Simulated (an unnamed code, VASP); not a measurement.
# Ga35SnN36 (Sn_Ga) in two plane-wave programs, part 2 of 2

Wanted: the spread between two codes on one cell, functional and k mesh. The structure shown is the start of the unnamed-code relaxation below; VASP solves that cell, so the two are compared at the walk's first step.

VASP 6.6.1 and the unnamed code.

So far: The starting structure; the unnamed code: relaxation, r2SCAN.

## Step 3: VASP: single point, r2SCAN, start cell

Level of this step: r2SCAN, spin-polarised from a ferromagnetic start; plane waves and PAW (Ga_d, N, Sn_d) (VASP).

The same cell, functional and mesh now go to VASP, with its own data sets.

Lines of VASP's logs that name or quote its potential files are left out.

The input, INCAR:

```
SYSTEM = Ga35SnN36
PREC = Accurate
ENCUT = 580
EDIFF = 1E-06
NELM = 200
ISMEAR = 0
SIGMA = 0.01
LREAL = Auto
ALGO = Normal
METAGGA = R2SCAN
LASPH = .TRUE.
NBANDS = 376
ISPIN = 2
MAGMOM = 0 -0 0 0 0 0 0 0 0 0 0 0 0 0 0 0 0 0 0 0 0 0 0 0 -0 0 0 0 0 0 0 0 -0 0 0 0.01 0.01 0 0.01 0.09 0.01 0.01 0.01 0.01 0.01 0 0 0.01 0.01 0 0.01 0.08 0 0.01 0.13 0.08 0.01 0.01 0.01 0.01 0 0 0 0.01 0.01 0 0.01 0.01 0.01 0 0.01 0.06
LORBIT = 11
LWAVE = .FALSE.
LCHARG = .FALSE.
ISIF = 2
ISYM = 0
NUPDOWN = 1
GGA_COMPAT = .FALSE.
LMIXTAU = .TRUE.
NCORE = 2
```

The input, POSCAR:

```
Ga35SnN36
1.0
    9.5498176343      0.0000000000      0.0000000000
   -4.7749088171      8.2703846728      0.0000000000
    0.0000000000      0.0000000000     10.3676632292
Ga N Sn
35 36 1
Direct
    0.2274269842      0.1111464625      0.2488983239
    0.1170489858      0.2260328962      0.4990834372
    0.2223721841      0.1104728542      0.7447768923
    0.1078344349      0.2235039932      0.9965214698
    0.2231997271      0.4495463206      0.2516966401
    0.1131961028      0.5517860632      0.4986332875
    0.2266285718      0.4431111907      0.7490127552
    0.1155819138      0.5610019586      0.9982149083
    0.2190234278      0.7801359012      0.2514127767
    0.1166097635      0.8896159358      0.5002940282
    0.2235456900      0.7792242145      0.7449032467
    0.1105095672      0.8914468059      0.9955413068
    0.5544650955      0.1065675945      0.2465635644
    0.4501990946      0.2237182517      0.5003056991
    0.5588589549      0.1114823598      0.7456901164
    0.4493797290      0.2267707095      0.9975319193
    0.5504981680      0.4417841666      0.2469134021
    0.5594347492      0.4490533569      0.7467894962
    0.4431048527      0.5509949271      0.0025981526
    0.5541523770      0.7809422724      0.2464996155
    0.4474492418      0.8913771598      0.4954679648
    0.5525760233      0.7796668783      0.7467384722
    0.4408912893      0.8847417973      0.9963193992
    0.8841995134      0.1120599629      0.2493058409
    0.7762759334      0.2238594785      0.4954319876
    0.8889211934      0.1111973670      0.7447309803
    0.7748270351      0.2239294874      0.9965325620
    0.8847709625      0.4458113070      0.2479687991
    0.7772332573      0.5570106086      0.5040850464
    0.8845231653      0.4451376986      0.7515808363
    0.7731016226      0.5505626619      0.9977189431
    0.8946252732      0.7822241958      0.2490995264
    0.7726290373      0.8850130060      0.5017784514
    0.8882857832      0.7826564611      0.7490446814
    0.7785515729      0.8890353098      0.9947752711
    0.2254553379      0.1142879125      0.4417602018
    0.1051664007      0.2185373561      0.1873645929
    0.2183821323      0.1059665342      0.9356989888
    0.1148761640      0.2207492242      0.6857824027
    0.2176275728      0.4389595096      0.4368497413
    0.1050749056      0.5527467199      0.1881346796
    0.2265168725      0.4430850734      0.9369037926
    0.1080113555      0.5498791386      0.6863047962
    0.2201015427      0.7740266328      0.4417221990
    0.1139216746      0.8908926600      0.1837127574
    0.2228556539      0.7770830807      0.9332421189
    0.1060182272      0.8888730441      0.6890956855
    0.5540880127      0.1153432443      0.4389293807
    0.4403376574      0.2197001798      0.1844341350
    0.5580877379      0.1165494760      0.9400465452
    0.4416852159      0.2223387512      0.6920107107
    0.5598207117      0.4428988669      0.4383984992
    0.4416492618      0.5551067068      0.1837608879
    0.5581305391      0.4439347316      0.9419840116
    0.4443024858      0.5540934529      0.6832989116
    0.5512434456      0.7720386962      0.4372164585
    0.4449656576      0.8900253484      0.1832103298
    0.5613210306      0.7799048358      0.9392202259
    0.4470992171      0.8896628502      0.6922496267
    0.8902766004      0.1134849269      0.4423783739
    0.7743092648      0.2188356493      0.1843018969
    0.8861340081      0.1078347665      0.9418673026
    0.7814455214      0.2211944271      0.6907306730
    0.8877190011      0.4390399170      0.4363100826
    0.7769058389      0.5507464502      0.1905059951
    0.8904736102      0.4430393682      0.9337560245
    0.7782048894      0.5568979174      0.6926438332
    0.8853816078      0.7795865918      0.4357875926
    0.7725888289      0.8889804152      0.1880078429
    0.8902364646      0.7820134439      0.9345796430
    0.7789699941      0.8936292920      0.6907364602
    0.4386708852      0.5511464316      0.4998358729
```

The input, KPOINTS:

```
Points of the shifted mesh
1
Reciprocal
 0.2500000000  0.2500000000  0.2500000000 1
```

The projector-augmented-wave data sets are Ga_d, N and Sn_d (PBE family, release 64).

Launch:

```sh
$ mpirun -np 8 vasp_std
```

Numbers of over 12 decimals in the logs are rounded to 6 here.

Output:

```text
[banner, memory and clock lines left out]
running    8 mpi-ranks, on    1 nodes
[...]
|                                                                             |
|               ----> ADVICE to this user running VASP <----                  |
|                                                                             |
|     You enforced a specific xc type in the INCAR file but a different       |
|     [... a line on the potential file left out ...]
|     I HOPE YOU KNOW WHAT YOU ARE DOING!                                     |
|                                                                             |

 LDA part: xc-table for (None), standard interpolation
 POSCAR, INCAR and KPOINTS ok, starting setup
[...]
entering main loop
       N       E                     dE             d eps       ncg     rms          rms(c)
DAV:   1     0.133378438090E+05    0.13338E+05   -0.24567E+05  1512   0.354E+03
DAV:   2     0.270155703173E+04   -0.10636E+05   -0.10175E+05  1504   0.103E+03
DAV:   3    -0.421372214596E+03   -0.31229E+04   -0.29465E+04  1760   0.361E+02
DAV:   4    -0.910117693581E+03   -0.48875E+03   -0.47562E+03  1600   0.140E+02
[...]
DAV:  24    -0.797205875665E+03   -0.26034E-04   -0.11907E-05  1264   0.281E-02    0.543E-03
DAV:  25    -0.797205873201E+03    0.24630E-05   -0.13121E-05  1856   0.135E-02    0.233E-03
DAV:  26    -0.797205872243E+03    0.95807E-06   -0.11103E-06   888   0.363E-03
   1 F= -.79720587E+03 E0= -.79720587E+03  d E =-.820154E-62  mag=     1.0000
```

From OUTCAR (step 3):

```text
  FREE ENERGIE OF THE ION-ELECTRON SYSTEM (eV)
  ---------------------------------------------------
  free  energy   TOTEN  =      -797.2058722434 eV

  energy  without entropy=     -797.2058722434  energy(sigma->0) =     -797.20587224

 magnetization (x)
# of ion       s       p       d       tot
------------------------------------------
    1        0.002  -0.000  -0.000   0.001
    2        0.003   0.001  -0.000   0.004
    3        0.001  -0.000   0.000   0.001
    4        0.001   0.000   0.000   0.002
    5        0.005   0.000  -0.001   0.004
    6        0.006   0.001  -0.001   0.006
    7        0.005   0.001  -0.000   0.005
    8        0.003   0.001  -0.000   0.004
    9        0.003  -0.001  -0.000   0.002
   10        0.005   0.002  -0.000   0.007
   11        0.002  -0.000  -0.000   0.002
   12        0.002   0.001   0.000   0.003
   13        0.003   0.000  -0.000   0.003
[...]
--------------------------------------------------
tot          0.382   0.312  -0.008   0.686

[... 1 further part left out ...]
```

The PAW data sets were made with PBE, which is usual practice but a small mismatch for other functionals.

## Step 4: Side by side

Known differences besides the potentials themselves: VASP starts from the moments at which the unnamed code ended; VASP keeps PBE cores, the unnamed code makes them for the functional; fixed occupations in the unnamed code, narrow Gaussian smearing in VASP; the cutoff is 500 eV in the unnamed code and 580 eV in VASP (PREC = Accurate, projectors in real space). Total energies have different zeros and are not compared.

Forces on 10 of the 72 atoms, those with the largest forces and the largest differences (eV/Å; atoms numbered as in POSCAR):

| atom | unnamed code x, y, z | VASP x, y, z |
| --- | --- | --- |
| Ga2 | -0.841, -1.830, 0.203 | -0.853, -1.868, 0.204 |
| Ga5 | -0.480, -1.256, -1.586 | -0.476, -1.273, -1.611 |
| Ga26 | 0.543, 0.574, 1.203 | 0.557, 0.589, 1.247 |
| Ga31 | 1.066, 1.154, 0.455 | 1.103, 1.177, 0.457 |
| Ga35 | 0.074, 0.132, 1.029 | 0.079, 0.131, 1.070 |
| N40 | -1.580, -0.393, -1.007 | -1.561, -0.377, -1.005 |
| N55 | 0.161, 0.538, 3.886 | 0.163, 0.549, 3.869 |
| N56 | -0.148, 2.871, -1.004 | -0.147, 2.857, -1.009 |
| N65 | -1.129, 1.009, -0.742 | -1.155, 1.033, -0.755 |
| Sn72 | 1.267, -0.390, -1.598 | 1.275, -0.391, -1.593 |

The forces differ by 15 meV/Å r.m.s., which is 1.9 % of the r.m.s. force of 0.794 eV/Å (both taken over all components). Moments aren't recorded for both runs of this pair, so they may hold unlike magnetic states.

## Step 5: What came out

| Quantity | Value |
| --- | --- |
| r.m.s. force difference (single point, r2SCAN, start cell) | 1.9 % of the r.m.s. force |

What this shows: The r.m.s. force difference is 1.9 % of the r.m.s. force (single point, r2SCAN, start cell), within the 3 % picked in this series as the mark of a large difference. Such differences can come from data sets, numerical settings and the points named under the comparisons, not from the functional's error against experiment.

[Lines on the potential files, build, host, timing and source positions are cut from VASP's logs without a mark.]

[Logs are printed without paths, hosts, clocks, repeated set-up lines and the standing remarks that a program may print on its own settings, such as how far it seeks lower states.]

[Hosts, paths, dates, database ids (printed as entryN), source tags and the programs' standing remarks are cut or masked in the printed files.]

[VASP runs that did not converge can be left out without a line of their own.]
